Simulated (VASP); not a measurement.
Crystal: MgF2.

```xyz
12
Lattice="4.9369 0.0000 0.0000 0.0000 4.9369 0.0000 0.0000 0.0000 4.9369" Properties=species:S:1:pos:R:3 pbc="T T T"
Mg    0.0000    2.4684    2.4684
Mg    2.4684    2.4684    0.0000
Mg    2.4684    0.0000    2.4684
Mg    0.0000    4.9369    0.0000
F     1.6805    0.7879    4.1489
F     0.7879    4.1489    1.6805
F     4.1489    1.6805    0.7879
F     3.2564    3.2564    3.2564
F     1.6805    1.6805    1.6805
F     0.7879    3.2564    4.1489
F     4.1489    0.7879    3.2564
F     3.2564    4.1489    0.7879
```

The cell comes from a database or a generator and needn't be the stable form of this composition.

Base run:

```yaml
Program: VASP 6.6.1
Functional: PBEsol
Potentials_or_basis: VASP PAW PBE potentials, release 64 (Mg, F)
Cutoff: 520 eV
k_mesh: 4 × 4 × 4
Occupations: gaussian, width 0.5 eV
Spin: no spin polarisation
```

Its results: band gap on the k mesh 6.86 eV, direct; pressure 0.2 GPa.

Task: The run is repeated on the same cell with these changes: functional from PBEsol to r2SCAN; occupations from gaussian, width 0.5 eV to gaussian, width 0.02 eV. What comes out?

Result: Band gap on the k mesh 7.98 eV, direct; pressure -1.4 GPa.

Caveats: the PAW data sets were made with another functional, which shifts forces and pressure a little.

Wall times with 12 atoms in the input: PBEsol single point, 42 s; r2SCAN single point, 3.2 min. They ran on one MPI rank of Intel Xeon Platinum 8488C (Sapphire Rapids). Launch command: `mpirun -np 1 vasp_std > vasp.out`. Each time covers all that its run computed. The hosts were shared with other jobs, which can slow a run.
